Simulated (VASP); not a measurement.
Runs of VASP 6.6.1 on CuTe. It takes space group Pmmn (No. 59, orthorhombic). The conventional cell has a = 3.100 Å, b = 4.020 Å, c = 6.860 Å, α = 90.00°, β = 90.00°, γ = 90.00°. Around Cu (site symmetry mm2) lie 4 Te at 2.54 to 2.73 Å and 4 Cu at 2.63 Å. Around Te (site symmetry mm2) lie 4 Cu at 2.54 to 2.73 Å. 

```csv
spin,U,gap on the mesh (eV),pressure (GPa),moment (μB),largest force (eV/Å)
"collinear, zero start",Cu d U = 2 eV,none,5.6,0.00,0.49
"collinear, zero start",Cu d U = 6 eV,none,5.0,0.00,0.45
"collinear, ferromagnetic start",Cu d U = 6 eV,none,5.0,0.00,0.45
"collinear, random start",Cu d U = 2 eV,none,(a),0.00,0.49
"collinear, ferromagnetic start",Cu d U = 2 eV,none,5.4,0.00,0.49
```

Alike in all rows: task single point; level PBE+U; potentials or basis VASP PAW PBE potentials, release 64 (Cu, Te); cell as given; k mesh 6 × 5 × 3; cutoff (eV) 520; smearing gaussian 0.05 eV.

Question: Estimate the missing entries.

Answer: (a) 5.5.

Caveats: this functional lacks dispersion, which binds the layers, so the pressure and a relaxed spacing across them are unreliable; the U is typed as a test and isn't derived for this compound.

A k mesh can miss the band edges, and the runs leave out spin-orbit coupling on Te.

A gap of «none» marks a metal or a gap under the smearing width.

Time and hardware: 5 timed runs behind this (PBE+U single point; inputs of 4 atoms) took 4.2 to 5.8 min of wall time each (median 4.4 min), on one MPI rank of AMD EPYC 7571. Launch command: `mpirun -np 1 vasp_std > vasp.out`. The hosts were shared with other jobs.
